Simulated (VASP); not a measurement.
Here is a VASP 6.6.1 calculation.

The input INCAR:

```
PREC = Accurate ; ENCUT = 520
EDIFF = 1E-7 ; ISMEAR = 0
SIGMA = 0.02 ; LREAL = F
LASPH = T ; NELM = 80
ALGO = Normal ; ISIF = 2
LWAVE = F ; LCHARG = F
LMAXMIX = 4 ; METAGGA = R2SCAN
LMIXTAU = T ; KPAR = 4
```

The input KPOINTS:

```
regular mesh
0
Gamma
  9 9 9
```

File POSCAR:

```
Ti2O3                                   
1.0
    2.5527196990      1.4738134055      4.5957984050
   -2.5527196990      1.4738134055      4.5957984050
    0.0000000000     -2.9476268109      4.5957984050
  Ti              O             
     4     6
Direct
     0.3443303985811070    0.3443303985811070    0.3443303985811070
     0.1556696014188930    0.1556696014188930    0.1556696014188930
     0.6556696014188930    0.6556696014188930    0.6556696014188930
     0.8443303985811070    0.8443303985811070    0.8443303985811070
     0.5645721951326337    0.9354278048673663    0.2500000000000000
     0.2500000000000000    0.5645721951326337    0.9354278048673663
     0.9354278048673663    0.2500000000000000    0.5645721951326337
     0.4354278048673663    0.0645721951326337    0.7500000000000000
     0.7500000000000000    0.4354278048673663    0.0645721951326337
     0.0645721951326337    0.7500000000000000    0.4354278048673663
```

The input KPOINTS_OPT:

```
path GLB1,BZGX,QFP1Z,LP
15
line-mode
reciprocal
 0.0000000000  0.0000000000  0.0000000000  G
 0.5000000000  0.0000000000  0.0000000000  L

 0.5000000000  0.0000000000  0.0000000000  L
 0.5000000000  0.2348806549 -0.2348806549  B1

 0.7651193451  0.5000000000  0.2348806549  B
 0.5000000000  0.5000000000  0.5000000000  Z

 0.5000000000  0.5000000000  0.5000000000  Z
 0.0000000000  0.0000000000  0.0000000000  G

 0.0000000000  0.0000000000  0.0000000000  G
 0.3674403274  0.0000000000 -0.3674403274  X

 0.6325596726  0.3674403274  0.0000000000  Q
 0.5000000000  0.5000000000  0.0000000000  F

 0.5000000000  0.5000000000  0.0000000000  F
 0.6325596726  0.6325596726  0.2348806549  P1

 0.6325596726  0.6325596726  0.2348806549  P1
 0.5000000000  0.5000000000  0.5000000000  Z

 0.5000000000  0.0000000000  0.0000000000  L
 0.7651193451  0.3674403274  0.3674403274  P
```

Potentials or basis: VASP PAW PBE potentials, release 64 (Ti_sv, O).

The run is started by

```bash
$ cat potpaw_PBE.64/Ti_sv/POTCAR potpaw_PBE.64/O/POTCAR > POTCAR
$ mpirun -np 4 vasp_std > vasp.out
```

(1) What does it give for the pressure?

(2) Predict the band gap along the path.

## Answers

(1) 0.0 GPa.

(2) none (metal or under the smearing width).

Caveat: the PAW data sets were made with another functional, which shifts forces and pressure a little; semilocal functionals often make such compounds metallic where correlation or magnetic order opens a gap, which also shifts bond lengths.

**Measured values to compare with.**

“The c-axis dimer and its electronic break-up: the insulator-to-metal transition in Ti2O3”, 2017, arxiv:1710.08771 quotes, for a bulk crystal of Ti2O3: band gap 0.2 eV (optical).

Against the measured gap of Ti2O3, 0.2 eV (optical; quoted in “The c-axis dimer and its electronic break-up: the insulator-to-metal transition in Ti2O3”, 2017, arxiv:1710.08771), the calculated 0.00 eV is off by -0.20 eV. The value is that of r2SCAN, without temperature or zero-point motion.

Cost: the r2SCAN band structure behind this (10 atoms in its input) took 13 min on 4 MPI ranks of Intel Xeon Platinum 8559C (Emerald Rapids). The host was shared with other jobs, which can slow a run.
